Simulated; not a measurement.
Crystal: ZrO2.

```
CELL_PARAMETERS angstrom
3.59610 0.00000 0.00000
0.00000 3.59610 0.00000
0.00000 0.00000 5.17700
ATOMIC_POSITIONS crystal
Zr 0.50000 0.50000 0.50000
Zr 0.00000 0.00000 0.00000
O 0.50000 0.00000 0.79700
O 0.50000 0.00000 0.29700
O 0.00000 0.50000 0.70300
O 0.00000 0.50000 0.20300
```

A run of the program on this cell left the log below. Logs are shortened: lines on timing, memory, paths and dates and some standing lists are left out, and cuts for length are marked.

```text
Warning: RAYON_NUM_THREADS=2 ignored (pool sized by the plan → 2); use --threads N
Engine: dft, x86_64-unknown-linux-gnu
Pseudopotentials: kind: paw
Pseudopotential: Zr, paw, valence charge 12, recommended cutoff 420 eV (normal), Zr.paw
Pseudopotential: O, paw, valence charge 6, recommended cutoff 420 eV (normal), O.paw
Functional definition: PBE
  parameter kappa = 0.804
  parameter beta = 0.06672455060314922
  exchange = pbe_x(kappa = kappa, mu = beta*pi^2/3)
  correlation = pbe_c(beta = beta)
Crystal: 6 atoms, lattice volume = 66.949 Å³
Basis set: ecut = 420 eV, 1297 PW (Γ), exchange–correlation on 50×50×72 points (8 copies of the dense FFT grid, shifted against one another)
Bands: 30, of which v1, the nominal top of the filled ones, is band 24 counted from 1 (23 counted from 0)
Symmetry: 16 space group operations
Space group: P42/nmc (ITA 137), of the structure as read, at distance tolerance 4.1e-5 Å
k-points: 30 of 245
Non-local potential: Zr, projectors of the file, l = 0: 3, l = 1: 2, l = 2: 2, l = 3: 2
Non-local potential: O, projectors of the file, l = 0: 2, l = 1: 2, l = 2: 1
PAW form: soft (Blöchl's): semilocal exchange-correlation on the pseudo side does not see the compensation charge
PAW one-centre angular grid: Zr, 590 points (default); XC on 64 Gauss nodes
PAW one-centre angular grid: O, 110 points (default); XC on 64 Gauss nodes
Initial density: superposition of atomic densities (neutral atoms: chi_scale 0, normalization atom), corrected by the library's trained network
Initial wavefunctions: pseudopotential atomic-orbital guess
Functional: x = pbe(κ = 0.804, μ = 0.2195149727645171), c = pbe(β = 0.06672455060314922)
SCF iter   1: F=—  HF=-10647.804224 eV  |F-HF|=—  |Δ(HF+E_count)|=         —  Δρ=3.24e-3  dr2=1.55e-3  ethr=1.77e-3  ⟨swp⟩=5.8  Hψ=3761  notcnv=0
preconditioner: auto → Resta (q_TF=auto, 2.581 Å⁻¹)  ε∞=4.2  [insulator: Δε(μ)=4.023 eV  Ē_g=16.762 eV  σ=0.013 eV  W_gap=1.00  n_scr=20 (ndim 8)  ℏωp=30.1 eV  f_vac=0.019  D(μ)=0.00/eV (n_scr^D=0)  ε∞_Penn≈4.2]
SCF iter   2: F=—  HF=-10647.804001 eV  |F-HF|=—  |Δ(HF+E_count)|=   2.23e-4  Δρ=1.65e-3  dr2=4.16e-4  ethr=3.22e-6  ⟨swp⟩=2.0  Hψ=1964  notcnv=0  defer=49
SCF iter   3: F=—  HF=-10647.804236 eV  |F-HF|=—  |Δ(HF+E_count)|=   2.35e-4  Δρ=3.10e-4  dr2=3.99e-5  ethr=8.68e-7  ⟨swp⟩=2.0  Hψ=1418  notcnv=0
automatic band count: iteration 3 solves 28 bands in place of 30: the levels show a gap, and the empty bands left out lie too high to hold charge; the band table lists the bands solved (type scf.n_extra_bands for more)
SCF iter   4: F=—  HF=-10647.804266 eV  |F-HF|=—  |Δ(HF+E_count)|=   2.99e-5  Δρ=8.00e-5  dr2=2.20e-6  ethr=8.31e-8  ⟨swp⟩=2.0  Hψ=1320  notcnv=0
iter 5 did not close the SCF: its close was put off for the readings that it lacked (scf_convergence_deferred on its scf_iter line)
SCF iter   5: F=-10647.804268 eV  HF=-10647.804268 eV  |F-HF|=7.17e-8  |Δ(HF+E_count)|=   1.89e-6  Δρ=1.69e-5  dr2=8.45e-8  ethr=4.59e-9  ⟨swp⟩=2.6  Hψ=1501  notcnv=0
SCF iter   6: F=-10647.804268 eV  HF=-10647.804268 eV  |F-HF|=1.05e-8  |Δ(HF+E_count)|=   7.61e-8  Δρ=5.66e-6  dr2=1.08e-8  ethr=1.76e-10  ⟨swp⟩=2.4  Hψ=2951  notcnv=0
SCF 1 converged in 6 iterations: F = -10647.804268 eV  dr2 = 1.08e-8
  greatest PAW one-centre occupation: 0.995 electrons in one spin orbital (limit 2), on the Zr atom at site 1 (counted from 0), in its partial waves of l = 0
SCF converged after 6 iterations
Free energy (F): -10647.804268 eV
Harris-Foulkes:  -10647.804268 eV  (|F-HF|=1.05e-8)
Internal energy: -10647.804268 eV  (E = F + TS)
E sigma→0 (E₀):  -10647.804268 eV
Fermi energy:    13.324880 eV
--- Per-component energies (eV) ---
  E_band       = -136.133582
  E_kinetic    = 1376.648557
  E_local      = -2327.262389  (includes V_loc(G=0)·N_el)
  E_nonlocal   = 342.948495
  E_hartree    = 768.889857
  E_xc         = -624.170087
  E_vxc        = -765.989193  (∫ρ·V_xc dr)
  E_paw        = -6537.998354  (= ΣΔE_a)
  E_vpaw       = -300.270168  (= ΣTr[D̂ρ^β])
  E_aug_tail   = 0.010059  (compensation charges beyond the density's cutoff)
  E_ewald      = -3646.870405
  E_smearing   = -0.000000  (= −TS)
  E_closure    = 0.000000  (closes the sum)
  Σ components = -10647.804268   (vs F -10647.804268, Δ=0.00e0)
--- Forces (eV/Å), atoms counted from 1 ---
  atom   1  Zr     0.00000000     0.00000000     0.00000000
  atom   2  Zr     0.00000000     0.00000000     0.00000000
  atom   3  O      0.00000000     0.00000000     0.04082263
  atom   4  O      0.00000000     0.00000000     0.04082263
  atom   5  O      0.00000000     0.00000000    -0.04082263
  atom   6  O      0.00000000     0.00000000    -0.04082263
  max |Σ_I F_I| component: 1.39e-17 eV/Å
--- Stress (GPa, compression-positive) ---
        4.961965       0.000000       0.000000
        0.000000       4.961965       0.000000
        0.000000       0.000000       5.904182
  P = ⅓ Tr σ = 5.2760 GPa (52.760 kbar)
--- Band table (eV; the first three rows and the last of 30) ---
  k-point 0: bands = ["-36.1032", "-36.0474", "-14.6747", "-14.1250", "-14.1250", "-13.9998", "-13.9690", "-13.9690", "-6.2794", "-5.0434", "-4.3565", "-4.0508", "6.3127", "6.6427", "6.7844", "6.7844", "8.8564", "8.8564", "10.0443", "10.0443", "10.7765", "11.2026", "11.2026", "11.2038", "15.3341", "15.8583", "16.4435", "16.5867"]
  k-point 1: bands = ["-36.0979", "-36.0528", "-14.6180", "-14.1103", "-14.1103", "-14.0736", "-13.9840", "-13.9840", "-6.1060", "-4.9591", "-4.5633", "-4.1528", "6.6431", "6.8979", "6.8979", "7.0096", "8.4387", "8.4387", "10.1565", "10.3873", "10.3873", "10.6292", "11.2329", "11.2329", "15.4357", "16.0104", "16.4441", "16.4914"]
  k-point 2: bands = ["-36.0840", "-36.0667", "-14.4629", "-14.2559", "-14.0719", "-14.0719", "-14.0231", "-14.0231", "-5.6487", "-5.0658", "-4.7278", "-4.4194", "7.2275", "7.2275", "7.5588", "7.7948", "7.7948", "8.0006", "8.8527", "9.3444", "10.7659", "10.7659", "11.2818", "11.2818", "15.7165", "16.0987", "16.3408", "16.5392"]
  k-point 29: bands = ["-36.0437", "-36.0428", "-14.5495", "-14.5347", "-14.4149", "-14.3857", "-14.1314", "-14.1309", "-4.6376", "-4.6021", "-4.4690", "-4.4143", "6.8701", "6.9369", "7.6695", "7.7637", "8.9378", "9.1404", "9.4478", "9.7489", "10.2162", "10.2462", "11.1186", "11.1825", "16.4215", "16.4422", "16.7614", "16.7739"]
```

Write the input and the command behind it.

Single point with PBE, no spin polarisation. The files as run (others can give the same):

input.yaml
```yaml
crystal:
  lattice:
    - [3.5961, 0.0, 0.0]
    - [0.0, 3.5961, 0.0]
    - [0.0, 0.0, 5.177]
  atoms:
    - { symbol: Zr, position: [0.5, 0.5, 0.5] }
    - { symbol: Zr, position: [0.0, 0.0, 0.0] }
    - { symbol: O, position: [0.5, 0.0, 0.797] }
    - { symbol: O, position: [0.5, 0.0, 0.297] }
    - { symbol: O, position: [0.0, 0.5, 0.703] }
    - { symbol: O, position: [0.0, 0.5, 0.203] }
hamiltonian:
  xc: pbe
  pseudopotentials: { kind: paw }
kpoints:
  mp_grid: { grid: [7, 7, 5] }
scf:
  occupations: { method: gaussian, width: 0.013 }
output:
  forces: true
  stress: true
  eigenvalues: true
```

Potentials or basis: built-in PAW.
Launch:
```bash
$ dft run input.yaml --threads 2 --pin off --max-ram 5632MiB --backend cpu --events-out ev --progress --plain --runs-dir out
```

Caveat: odd divisions of the mesh miss points on the zone boundary, where band edges often lie, so the gap on the mesh can be too wide; the pressure holds a Pulay correction of +0.7 GPa for the finite cutoff.

Run time: a run of the PBE single point behind this (6 atoms in its input) took 3.3 s on 2 threads of Intel Xeon at 2.5 GHz (Skylake/Cascade Lake), with a peak memory of 0.38 GiB. The host was shared, and the program was a development build.
